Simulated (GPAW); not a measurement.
Crystal: SiC (Moissanite 3C).

```
Si C
1.0
     3.08157    0.00000    0.00000
     1.54079    2.66872    0.00000
     1.54079    0.88957    2.51609
Si C
1 1
Cartesian
  0.0000 0.0000 0.0000
  4.6224 2.6687 1.8871
```

Base run:

```yaml
Program: GPAW 26.7.0
Functional: BLYP
Potentials_or_basis: PAW data sets generated in the run's folder for this functional
Cutoff: 800 eV
Basis: pw
k_mesh: 10 × 10 × 10
Occupations: fermi-dirac, width 0.05 eV
Spin: no spin polarisation
```

Its results: band gap on the k mesh 1.70 eV, indirect (least direct gap 4.82 eV); pressure 8.7 GPa.

Problem. The run is repeated on the same cell with these changes: functional from BLYP to PW91; band points from 60 to 80. What comes out?

Solution. Band gap on the k mesh 1.39 eV, indirect (least direct gap 4.57 eV); pressure 4.0 GPa.

Not every run made on this cell is shown here.

Wall times with 2 atoms in the input: PW91 band structure, 29 s on one thread of Arm Neoverse V1; BLYP band structure, 39 s on one thread of Arm Neoverse N1. Each time covers all that its run computed. The hosts were shared with other jobs, which can slow a run.
